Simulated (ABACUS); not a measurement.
# NaCl: equation of state with PBE

Crystal: NaCl.

```
Cl Na
1.0
     0.00000    2.79406    2.79406
     2.79406    0.00000    2.79406
     2.79406    2.79406    0.00000
Cl Na
1 1
Direct
  0.50000 0.50000 0.50000
  0.00000 0.00000 0.00000
```

The cell is a database's computed one.

- Program: ABACUS 3.10.1
- Task: equation of state
- Functional: PBE
- Potentials or basis: SPMS ONCV 1.0 PBE
- Cutoff: 1361 eV
- Density cutoff: 5442 eV
- Basis: TZDP LCAO (the cutoffs set its grid)
- k mesh: 7 × 7 × 7
- Occupations: fermi-dirac, width 0.05 eV
- Spin: no spin polarisation
- Orbital files: Cl Cl_confined-atom_7au_3s3p2d1f.orb, Na Na_confined-atom_9au_4s3p2d1f.orb
- Radial cutoff of the potentials (pseudo_rcut): 10 bohr
- SCF threshold on the density: 1e-07
- Max SCF steps: 100
- Eigensolver: genelpa
- Mixing: broyden
- Mixing share: 0.7
- Symmetry key: 1
- Bands: 12

```json
{"Equilibrium volume": "23.33 Å³/atom (rough: see the caveat)", "Bulk modulus": "24 GPa (rough)"}
```

Energy against volume, from the lowest point:
```
volume (Å³/atom)  energy (meV/atom)
          20.504              32.19
          21.376              14.18
          22.249               3.94
          23.121               0.00
```

All runs of the series together: 43 s on 4 threads of Intel(R) Xeon(R) Platinum 8488C (Sapphire Rapids) (shared host).

Caveat: the atomic orbitals were generated for these runs and aren't a published set; the minimum lies near or beyond the end of the volumes run; the basis of atomic orbitals isn't converged, which shifts pressures, moduli and gaps.
